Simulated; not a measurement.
The calculation used DFT PBEsol, scalar-relativistic, plane waves, PAW.

Cutoff 420 eV; k points 8×8×8 on the computed 4-atom cell (Γ-centred); Gaussian smearing, width 0.10 eV; no spin polarisation.

Structure with the computed forces (eV/Å) in the last three columns:

```xyz
4
Lattice="4.9720 0.0000 0.0000 0.0000 4.9720 0.0000 0.0000 0.0000 4.8300" Properties=species:S:1:pos:R:3:forces:R:3 pbc="T T T" pressure_GPa=-0.58
In    0.0000    0.0000    0.0000    0.0350    0.0160   -0.0140
In    2.5197    2.5009    0.0258   -0.0960   -0.0360   -0.0870
Bi    0.0000    2.4860    1.8620    0.0730   -0.0060    0.2470
Bi    2.4860    0.0000    2.9680   -0.0130    0.0270   -0.1460
```

Stress tensor (GPa, compression positive):

```
-0.83  0.00  0.21
 0.00 -1.08 -0.08
 0.21 -0.08  0.17
```

Spin–orbit coupling is left out, which can shift energies with elements as heavy as these.

Cost: the PBEsol single point behind this (4 atoms in its input) took 34 s (wall time) on one thread (processor not recorded). The program was a development build.
